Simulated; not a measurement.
**Cu2WS4: from the start to rest**

Wanted: the geometry at rest of Cu2WS4 (a crystal from a database, its volume scaled a little), relaxing cell and atoms, and its electronic structure there.

Method: DFT, PBE, no spin polarisation, plane waves, PAW.

### 1 The system as given

The structure is tetragonal, space group I-42m (No. 121). The conventional cell has a = 5.390 Å, b = 5.390 Å, c = 9.968 Å, α = 90.00°, β = 90.00°, γ = 90.00°. W (site symmetry -42m) has 4 S at 2.17 Å as nearest neighbours. Cu (site symmetry 222) has 4 S at 2.25 Å as nearest neighbours. S (site symmetry m) has 1 W at 2.17 Å and 2 Cu at 2.25 Å as nearest neighbours.

Coordinates:

```
W Cu S
1.0
     0.00000    5.38993    0.00000
     5.38993    0.00000    0.00000
     2.69496    2.69496   -4.98409
W Cu S
1 2 4
Direct
  0.00000 0.00000 0.00000
  0.00000 0.50000 0.00000
  0.50000 0.00000 0.00000
  0.35700 0.35700 0.76220
  0.64300 0.11920 0.23780
  0.88080 0.88080 0.76220
  0.11920 0.64300 0.23780
```

It starts from an earlier solution of the starting cell (checkpoint.read).

### 2 Relaxing

input.yaml

```yaml
crystal:
  lattice:
    - [0.0, 5.389926, 0.0]
    - [5.389926, 0.0, 0.0]
    - [2.694963, 2.694963, -4.984088]
  atoms:
    - { symbol: W, position: [0.0, 0.0, 0.0] }
    - { symbol: Cu, position: [0.0, 0.5, 0.0] }
    - { symbol: Cu, position: [0.5, 0.0, 0.0] }
    - { symbol: S, position: [0.357, 0.357, 0.7622] }
    - { symbol: S, position: [0.643, 0.1192, 0.2378] }
    - { symbol: S, position: [0.8808, 0.8808, 0.7622] }
    - { symbol: S, position: [0.1192, 0.643, 0.2378] }
  symmetry: { tolerance: 0.0003 }
kpoints:
  mp_grid: { grid: [6, 6, 6], shift: [0, 0, 0] }
magnetization:
  spin_polarized: false
scf:
  occupations: { method: gaussian, width: 0.069 }
  lower_state_search: "off"
hamiltonian:
  pseudopotentials: { kind: paw }
  xc: pbe
basis:
  ecutwfc: 420
  fft_grid_basis: typed
relax:
  max_steps: 80
  cell: { p_target: 0.0 }
  f_tol: 0.03
output:
  forces: true
  stress: true
  eigenvalues: true
  bader: true
  populations: true
  elf: true
  write_potential: true
  volumetric_format: npy
  dos:
    e_range: [-12, 8]
    de: 0.05
    projected: { site_lists: { Cu: [Cu], S: [S], W: [W] } }
  write_density: true
checkpoint:
  read: saved_state
```

The run is started by

```sh
$ dft run input.yaml --threads 2 --pin off --max-ram 3584MiB --backend cpu --events-out ev --progress --plain --runs-dir out
```

What it wrote (excerpt; [...] marks lines left out):

```text
Warning: checkpoint.read: basis.xc_grid differs: saved 1, current 2 (points along each axis for each point of the dense box; where the key is left out runs that use forces, runs that use the stress, dielectric runs by a finite field, finite-displacement phonons, runs of [...]
Warning: RAYON_NUM_THREADS=2 ignored (pool sized by the plan → 2); use --threads N
[...]
Pseudopotentials: kind: paw
Pseudopotential: W, paw, valence charge 14, recommended cutoff 420 eV (normal), W.paw
Pseudopotential: Cu, paw, valence charge 19, recommended cutoff 420 eV (normal), Cu.paw
Pseudopotential: S, paw, valence charge 6, recommended cutoff 420 eV (normal), S.paw
Functional definition: PBE
[...]
Crystal: 7 atoms, lattice volume = 144.794 Å³
Basis set: ecut = 420 eV, 2825 PW (Γ), exchange–correlation on 80×80×90 points (8 copies of the dense FFT grid, shifted against one another)
Bands: 46, of which v1, the nominal top of the filled ones, is band 38 counted from 1 (37 counted from 0)
Symmetry: 8 space group operations
Space group: I-42m (ITA 121), of the structure as read, at distance tolerance 1.6e-3 Å
k-points: 30 of 216 (time reversal used)
[...]
SCF iter   1: F=—  HF=-27246.093392 eV  |F-HF|=—  |Δ(HF+E_count)|=         —  Δρ=9.66e-4  dr2=9.41e-4  ethr=9.36e-7  ⟨swp⟩=3.1  Hψ=9474  notcnv=0
[...]
relax step   1: F+E_penalty+E_count = -27246.09458200 eV  Δ(F+E_penalty+E_count) = +0.000e0 eV  max|allowed force component| = 1.914e0 eV/Å  Δτ_max = 0.0000 Å  P = +11.035 GPa  Ω = 144.794 Å³  (7 SCF iters, dr2 threshold 1.00e-7 eV, accepted)
[...]
relax step   4: F+E_penalty+E_count = -27246.69780071 eV  Δ(F+E_penalty+E_count) = -7.765e-3 eV  max|allowed force component| = 1.177e-2 eV/Å  Δτ_max = 0.0192 Å  P = +0.027 GPa  Ω = 165.591 Å³  energy of the carried Pulay correction = -4.423e-3 eV  (8 SCF iters, dr2 threshold 7.00e-7 eV, accepted)
relax step   5: F+E_penalty+E_count = -27246.69815053 eV  Δ(F+E_penalty+E_count) = -3.498e-4 eV  max|allowed force component| = 2.339e-3 eV/Å  Δτ_max = 0.0081 Å  P = +0.011 GPa  Ω = 166.457 Å³  energy of the carried Pulay correction = -4.595e-3 eV  (7 SCF iters, dr2 threshold 1.05e-8 eV, accepted)
```

### 3 The log goes on: semilocal partner

The log, continued:

```text
relax step   6: F+E_penalty+E_count = -27246.70991541 eV  Δ(F+E_penalty+E_count) = -1.176e-2 eV  max|allowed force component| = 3.984e-3 eV/Å  Δτ_max = 0.0000 Å  P = +0.131 GPa  Ω = 166.457 Å³  stress off target by 3.13e-1 GPa  SCF on the basis re-selected at this cell (its energy is not comparable with the rows above)  (9 SCF iters)
relax step   7: F+E_penalty+E_count = -27246.71452513 eV  Δ(F+E_penalty+E_count) = -4.610e-3 eV  max|allowed force component| = 4.147e-3 eV/Å  Δτ_max = 0.0204 Å  P = +0.081 GPa  Ω = 169.475 Å³  energy of the carried Pulay correction = -5.693e-4 eV  (7 SCF iters, dr2 threshold 2.45e-7 eV, accepted)
relax step   8: F+E_penalty+E_count = -27246.71764927 eV  Δ(F+E_penalty+E_count) = -3.124e-3 eV  max|allowed force component| = 2.506e-2 eV/Å  Δτ_max = 0.0364 Å  P = +0.128 GPa  Ω = 174.870 Å³  energy of the carried Pulay correction = -1.809e-3 eV  (9 SCF iters, dr2 threshold 9.18e-8 eV, accepted)
relax step   9: F+E_penalty+E_count = -27246.71774930 eV  Δ(F+E_penalty+E_count) = -1.000e-4 eV  max|allowed force component| = 7.443e-3 eV/Å  Δτ_max = 0.0057 Å  P = -0.017 GPa  Ω = 176.130 Å³  energy of the carried Pulay correction = -2.145e-3 eV  (7 SCF iters, dr2 threshold 7.94e-8 eV, accepted)
relax step  10: F+E_penalty+E_count = -27246.71749619 eV  Δ(F+E_penalty+E_count) = +2.531e-4 eV  max|allowed force component| = 3.466e-3 eV/Å  Δτ_max = 0.0090 Å  P = +0.014 GPa  Ω = 177.499 Å³  energy of the carried Pulay correction = -2.531e-3 eV  (10 SCF iters, accepted)
iter 1 solved again at ethr=7.44e-7 eV; its pass at ethr=3.10e-3 eV (dr2=5.65e-4 eV) is discarded
SCF iter   1: F=—  HF=-27246.692364 eV  |F-HF|=—  |Δ(HF+E_count)|=         —  Δρ=6.45e-4  dr2=2.12e-5  ethr=7.44e-7  ⟨swp⟩=3.0  Hψ=9426  notcnv=0
preconditioner: auto → Resta (q_TF=auto, 2.369 Å⁻¹)  ε∞=7.7  [insulator: Δε(μ)=1.555 eV  Ē_g=7.790 eV  σ=0.069 eV  W_gap=1.00  n_scr=36 (ndim 8)  ℏωp=20.1 eV  f_vac=0.237  D(μ)=0.00/eV (n_scr^D=0)  ε∞_Penn≈7.7]
SCF iter   2: F=—  HF=-27246.711765 eV  |F-HF|=—  |Δ(HF+E_count)|=   1.94e-2  Δρ=3.39e-4  dr2=1.21e-5  ethr=2.79e-8  ⟨swp⟩=2.2  Hψ=2165  notcnv=0
SCF iter   3: F=—  HF=-27246.718481 eV  |F-HF|=—  |Δ(HF+E_count)|=   6.72e-3  Δρ=1.73e-4  dr2=1.83e-5  ethr=1.59e-8  ⟨swp⟩=2.0  Hψ=2430  notcnv=0
SCF iter   4: F=—  HF=-27246.719746 eV  |F-HF|=—  |Δ(HF+E_count)|=   1.27e-3  Δρ=3.06e-5  dr2=3.92e-7  ethr=1.59e-8  ⟨swp⟩=2.0  Hψ=2019  notcnv=0
SCF iter   5: F=—  HF=-27246.719830 eV  |F-HF|=—  |Δ(HF+E_count)|=   8.38e-5  Δρ=6.86e-6  dr2=8.29e-8  ethr=5.15e-10  ⟨swp⟩=2.0  Hψ=2037  notcnv=0
SCF iter   6: F=—  HF=-27246.719832 eV  |F-HF|=—  |Δ(HF+E_count)|=   1.87e-6  Δρ=2.40e-6  dr2=1.05e-8  ethr=1.09e-10  ⟨swp⟩=2.0  Hψ=2016  notcnv=0
SCF iter   7: F=—  HF=-27246.719832 eV  |F-HF|=—  |Δ(HF+E_count)|=   1.87e-7  Δρ=7.21e-7  dr2=6.89e-10  ethr=1.38e-11  ⟨swp⟩=2.0  Hψ=2155  notcnv=0
SCF iter   8: F=—  HF=-27246.719832 eV  |F-HF|=—  |Δ(HF+E_count)|=   3.89e-9  Δρ=2.98e-7  dr2=1.55e-10  ethr=1.00e-12  ⟨swp⟩=2.0  Hψ=2007  notcnv=0
SCF iter   9: F=-27246.719832 eV  HF=-27246.719832 eV  |F-HF|=3.27e-11  |Δ(HF+E_count)|=  3.35e-10  Δρ=6.08e-8  dr2=9.80e-12  ethr=1.00e-12  ⟨swp⟩=6.8  Hψ=6569  notcnv=0
SCF 11 converged in 9 iterations: F = -27246.719832 eV  dr2 = 9.80e-12
relax step  11: F+E_penalty+E_count = -27246.71983197 eV  Δ(F+E_penalty+E_count) = -2.336e-3 eV  max|allowed force component| = 3.033e-3 eV/Å  Δτ_max = 0.0000 Å  P = +0.004 GPa  Ω = 177.499 Å³  stress off target by 2.58e-2 GPa  SCF on the basis re-selected at this cell (its energy is not comparable with the rows above)  (9 SCF iters)
basis re-selected at this cell: Δ(F+E_penalty+E_count) = -2.336e-3 eV, ΔP = -0.010 GPa vs the last step (what re-selecting the basis moved, of the pressure what is left beyond the Pulay correction that the steps carried, after the strain that the cell walked since its last selection, with what the two solves' SCF thresholds leave and, on support functions, any second-order correction that the steps lacked; it is no measure of the basis error at this ecutwfc). This SCF's stress stands 2.58e-2 GPa from its target on what of the cell is left free (relax.cell.stress_tol is 5.00e-2 GPa) and its largest allowed force component is 3.03e-3 eV/Å (relax.f_tol is 3.00e-2 eV/Å): within both
SCF converged after 9 iterations
Free energy (F): -27246.719832 eV
Harris-Foulkes:  -27246.719832 eV  (|F-HF|=3.27e-11)
Internal energy: -27246.719832 eV  (E = F + TS)
E sigma→0 (E₀):  -27246.719832 eV
Fermi energy:    5.645225 eV
--- Per-component energies (eV) ---
  E_band       = -1516.362508
  E_kinetic    = 1471.231623
  E_local      = -17086.514968  (includes V_loc(G=0)·N_el)
  E_nonlocal   = 900.918435
  E_hartree    = 7533.870986
  E_xc         = -830.188050
  E_vxc        = -813.603755  (∫ρ·V_xc dr)
  E_paw        = -14293.745348  (= ΣΔE_a)
  E_vpaw       = -1056.136272  (= ΣTr[D̂ρ^β])
  E_aug_tail   = 0.000510  (compensation charges beyond the density's cutoff)
  E_ewald      = -4942.293020
  E_smearing   = -0.000000  (= −TS)
  E_closure    = 0.000000  (closes the sum)
  Σ components = -27246.719832   (vs F -27246.719832, Δ=0.00e0)
--- Forces (eV/Å), atoms counted from 1 ---
  atom   1  W     -0.00000000     0.00000000     0.00000000
  atom   2  Cu     0.00000000    -0.00000000     0.00000000
  atom   3  Cu     0.00000000    -0.00000000     0.00000000
  atom   4  S      0.00197886     0.00197886     0.00303340
  atom   5  S      0.00197886    -0.00197886    -0.00303340
  atom   6  S     -0.00197886    -0.00197886     0.00303340
  atom   7  S     -0.00197886     0.00197886    -0.00303340
  max |Σ_I F_I| component: 5.85e-17 eV/Å
--- Stress (GPa, compression-positive) ---
       -0.007133       0.000000      -0.000000
        0.000000      -0.007133      -0.000000
       -0.000000      -0.000000       0.025769
  P = ⅓ Tr σ = 0.0038 GPa (0.038 kbar)
--- Band table (eV; the first three rows and the last of 30) ---
  k-point 0: bands = ["-107.2302", "-107.2301", "-69.5316", "-64.6960", "-64.6960", "-64.5840", "-64.5840", "-64.5558", "-64.5558", "-33.8801", "-33.8801", "-33.7834", "-8.5428", "-7.4794", "-7.3941", "-7.3941", "-1.0738", "-0.2807", "0.5893", "0.6079", "0.7646", "0.7646", "1.2455", "1.9456", "1.9456", "2.0940", "2.2684", "2.5021", "2.5021", "2.8569", "2.8582", "2.9122", "2.9122", "3.1865", "3.3200", "4.1310", "4.1310", "4.1876", "6.4201", "6.8170", "7.0956", "7.5237", "7.5237", "7.9652", "10.8122", "11.2345"]
  k-point 1: bands = ["-107.2302", "-107.2301", "-69.5316", "-64.6960", "-64.6960", "-64.5840", "-64.5840", "-64.5558", "-64.5558", "-33.8801", "-33.8801", "-33.7834", "-8.5260", "-7.5020", "-7.3940", "-7.3940", "-1.0876", "-0.2356", "0.4928", "0.6215", "0.7522", "0.7522", "1.2730", "1.9545", "1.9545", "2.0833", "2.3108", "2.4967", "2.4967", "2.8522", "2.8582", "2.9435", "2.9435", "3.2050", "3.3543", "4.1334", "4.1334", "4.1830", "6.4354", "6.7745", "6.9902", "7.4696", "7.4696", "8.2521", "10.7720", "11.2742"]
  k-point 2: bands = ["-107.2301", "-107.2301", "-69.5316", "-64.6960", "-64.6960", "-64.5840", "-64.5840", "-64.5558", "-64.5558", "-33.8801", "-33.8801", "-33.7834", "-8.4902", "-7.5496", "-7.3940", "-7.3940", "-1.1144", "-0.1183", "0.3434", "0.5808", "0.7281", "0.7281", "1.3281", "1.9713", "1.9713", "2.0608", "2.3947", "2.4884", "2.4884", "2.8407", "2.8581", "3.0049", "3.0049", "3.2471", "3.4263", "4.1385", "4.1385", "4.1626", "6.4600", "6.6841", "6.9145", "7.3608", "7.3608", "8.7582", "10.5994", "11.1769"]
  k-point 29: bands = ["-107.2302", "-107.2301", "-69.5317", "-64.6959", "-64.6958", "-64.5840", "-64.5840", "-64.5559", "-64.5557", "-33.8817", "-33.8817", "-33.7835", "-7.9426", "-7.6614", "-7.6599", "-7.5404", "-0.1187", "-0.0791", "0.2724", "0.5491", "1.1653", "1.1955", "1.2705", "1.2866", "1.3562", "1.5554", "1.6762", "1.6867", "2.6920", "2.7120", "2.7171", "2.7845", "2.8089", "2.8158", "3.1605", "4.5085", "4.6477", "4.8649", "6.7817", "6.9870", "7.4867", "7.8883", "7.9385", "9.4746", "9.7432", "11.0797"]
--- Relaxed structure (9 steps of the walk, 9 accepted, 2 SCFs on fresh bases) ---
  F+E_penalty+E_count = -27246.71983197 eV   max|allowed force component| = 3.033e-3 eV/Å   (the final SCF, on the basis selected at the relaxed cell)
  cell:  # Å, volume = 177.4993 Å³
    - [0.0, 5.465929997916377, -1.512287239936443e-32]
    - [5.465929997916377, 0.0, -1.8780037620125766e-33]
    - [2.7329649989581886, 2.7329649989581886, -5.941122931554181]
  atoms:
    - { symbol: W, position: [-5.336435367945769e-19, -2.6011077455452395e-19, 1.4916528726534813e-19] }
    - { symbol: Cu, position: [-5.336435367945768e-19, 0.5, 1.4916528726534813e-19] }
    - { symbol: Cu, position: [0.5, -2.601107745545222e-19, 1.4916528726534813e-19] }
    - { symbol: S, position: [0.34629168778280306, 0.34629168778280306, 0.7811945646945531] }
    - { symbol: S, position: [0.6537083122171969, 0.12748625247735612, 0.2188054353054469] }
    - { symbol: S, position: [0.8725137475226441, 0.8725137475226441, 0.7811945646945531] }
    - { symbol: S, position: [0.12748625247735612, 0.6537083122171969, 0.2188054353054469] }
--- Löwdin populations: 7 sites ---
  site symbol       q [e]
     0      W     13.4066
     1     Cu     18.2914
     2     Cu     18.2914
     3      S      6.3554
     4      S      6.3554
     5      S      6.3554
     6      S      6.3554
  spilling = 0.007752 (of n_electrons = 76.000000)
--- Bader charges: 7 sites ---
  site symbol  charge [e]  shift [e]
     0      W      1.5795     0.0039
     1     Cu      0.4832     0.0010
     2     Cu      0.4832     0.0010
     3      S     -0.6365     0.0015
     4      S     -0.6365     0.0015
     5      S     -0.6365     0.0015
     6      S     -0.6365     0.0015
  estimated error of the sums over rays = 5.3e-4 e
```

Wall time 3.2 min (2 threads of Arm Neoverse V1, shared host); peak memory 0.54 GiB.

Step by step:

```
step  energy from step 1 (eV/cell)  largest force component (eV/Å)  pressure (GPa)  volume (Å³)
   1                        0.0000                          1.9138           11.04       144.79
   2                       -0.5152                          0.2413            1.37       153.18
   3                       -0.5955                          0.0640            0.15       162.12
   4                       -0.6032                          0.0118            0.03       165.59
   5                       -0.6036                          0.0023            0.01       166.46
   6                       -0.6153                          0.0040            0.13       166.46
   7                       -0.6199                          0.0041            0.08       169.48
   8                       -0.6231                          0.0251            0.13       174.87
   9                       -0.6232                          0.0074           -0.02       176.13
  10                       -0.6229                          0.0035            0.01       177.50
  11                       -0.6252                          0.0030            0.00       177.50
```

Step 1 is the start. Steps 6, 11 repeat the geometry before on a plane-wave basis chosen anew for that cell, so the energy can jump there without any move; the table keeps such jumps.

| input's cell | before | after | change |
| --- | --- | --- | --- |
| a (Å) | 5.390 | 5.466 | +1.4 % |
| b (Å) | 5.390 | 5.466 | +1.4 % |
| c (Å) | 6.274 | 7.088 | +13.0 % |
| α (°) | 64.56 | 67.32 | +2.76° |
| β (°) | 64.56 | 67.32 | +2.76° |
| volume (Å³/atom) | 20.68 | 25.36 | +22.6 % |

The largest move, 0.11 Å, apart from the change of the cell, is shared by several atoms, S6 among them.

### 4 Total and projected density of states

Counts of states in windows (eV from the Fermi level; tetrahedra), total and projected:

```
from    to  total  Cu d   S p   W d
-5.0  -4.5   5.28  1.27  2.57  1.15
-4.5  -4.0   4.92  1.56  2.81  0.33
-4.0  -3.5   5.12  1.95  2.65  0.36
-3.5  -3.0   4.09  1.85  1.82  0.28
-3.0  -2.5   8.85  7.20  0.86  0.58
-2.5  -2.0   3.22  2.13  0.63  0.32
-2.0  -1.5   1.51  0.73  0.66  0.07
-1.5  -1.0   4.18  1.59  2.40  0.09
-1.0  -0.5   0.31  0.11  0.19  0.00
-0.5   0.0   0.00  0.00  0.00  0.00
 0.0   0.5   0.00  0.00  0.00  0.00
 0.5   1.0   0.68  0.06  0.23  0.34
 1.0   1.5   3.60  0.27  1.39  1.70
 1.5   2.0   4.49  0.14  1.82  1.84
 2.0   2.5   1.24  0.04  0.53  0.51
 2.5   3.0   0.07  0.00  0.01  0.00
```

On the mesh the valence top lies at -0.78 eV and the conduction bottom at 0.77 eV on this scale.

### 5 How the electrons are shared

Gathered by element (positive charge: electrons given up): Löwdin charges also hold the electrons that the projection spills.

```
element  atoms  Bader charge (e)  Bader volume (Å³)  Löwdin charge (e)
      W      1             +1.58               15.3              +0.59
     Cu      2             +0.48               14.5              +0.71
      S      4             -0.64               32.7              -0.35
```

Löwdin charges rest on a small set of atomic orbitals that misses 0.8 % of the electrons, so they need not add up to the cell's charge and can differ from Bader's even in sign.

### 6 Real-space fields

Maps in the plane spanned by a and b at height 0.000 along c (axes of the input's cell), one cell: a runs left to right (17 points from zero), b bottom to top (17 points), 90° apart. These are the smooth PAW fields, not the true ones near the nuclei.

Valence density. Ten steps from '0' (0.01 e/Å³) to '9' (54.40 e/Å³), finer at the low end (step k begins (100^(k/10) - 1)/99 of the way up):
```
55310014774100135
43210012332100123
11100000110000011
00000000000000000
10000000000000000
21100000000000011
64200000000000024
97310000000000137
97310000000000137
64200000000000024
21100000000000011
10000000000000000
00000000000000000
11100000110000011
43210012332100123
55310014774100135
45410126996210145
```

ELF. Ten even steps from '0' (0.01) to '9' (0.88):
```
47722213663122277
77324311221134237
22245421111245422
22456532112356542
22345531111355432
11123321001233211
43112110000112113
96211100000011126
96211100000011126
43112110000112113
11123321001233211
22345531111355432
22456532112356542
22245421111245422
77324311221134237
47722213663122277
04722214994122274
```

Atoms within 0.2 Å of the plane, in fractions of a and b: W at (1.00, 1.00), Cu at (1.00, 0.50), Cu at (0.50, 1.00).

Along short contacts, where the density is least:

```
contact  length (Å)  minimum at (fraction)  density (e/Å³)   ELF
 Cu2–W1       2.733                   0.47           0.302  0.30
```

```
fraction  Cu2–W1
     0.2    5.77
     0.3   0.895
     0.4   0.352
     0.5   0.307
     0.6   0.444
     0.7    1.49
     0.8    4.29
```

(Smooth valence density in e/Å³ at fractions of each contact.)

### 7 What came out

```
                                      quantity                                                                      value
                                         moves                                                                          8
                                 energy gained                                                              87.3 meV/atom
                                  largest move                                                                 0.11 Å (S)
          space group (0.01 Å), before / after                                                              I-42m / I-42m
                                          cell  a = 5.466 Å, b = 5.466 Å, c = 7.088 Å, α = 67.32°, β = 67.32°, γ = 90.00°
                                        volume                                                    25.36 Å³/atom (+22.6 %)
                           pressure at the end                                                                   0.00 GPa
formation energy (elements from separate runs)                                                              -0.47 eV/atom
                                    gap (mesh)                                                          1.56 eV, indirect
                              least direct gap                                                                    1.88 eV
                                 Bader charges                                               W +1.58, Cu +0.48, S -0.64 e
```

In words: The volume grew by 22.6 %, and the largest move of an atom is 0.11 Å apart from the change of the cell; the energy fell by 87.3 meV per atom. The shape changed more than that tells: the edges moved by +1, +1, +13 %. With 8 symmetry operations imposed, the end may be a saddle point towards distortions that break them. By a distance rule the end structure falls into sheets, and the functional has no dispersion term: where only weak forces hold such sheets, the spacing at the end is too wide to trust. The levels show a gap of 1.56 eV, with the least direct gap at 1.88 eV; within 0.7 eV of the edges the states project mainly on S p (58 %) and Cu d (38 %) below and W d (48 %) and S p (38 %) above. Spin-orbit coupling is left out, and with elements this heavy it can move the gap by tenths of an eV. Against the elements' reference phases (W bcc, Cu fcc, alpha-S8 (Fddd); separate runs with the same functional) the formation energy is -0.47 eV per atom, so it holds against falling apart into elements. By Bader's partition W gives up most (+1.58 e) and S takes most (-0.64 e).

The gaps are Kohn-Sham values of a semilocal functional, not quasiparticle or optical gaps. Such gaps usually fall short of the measured ones.
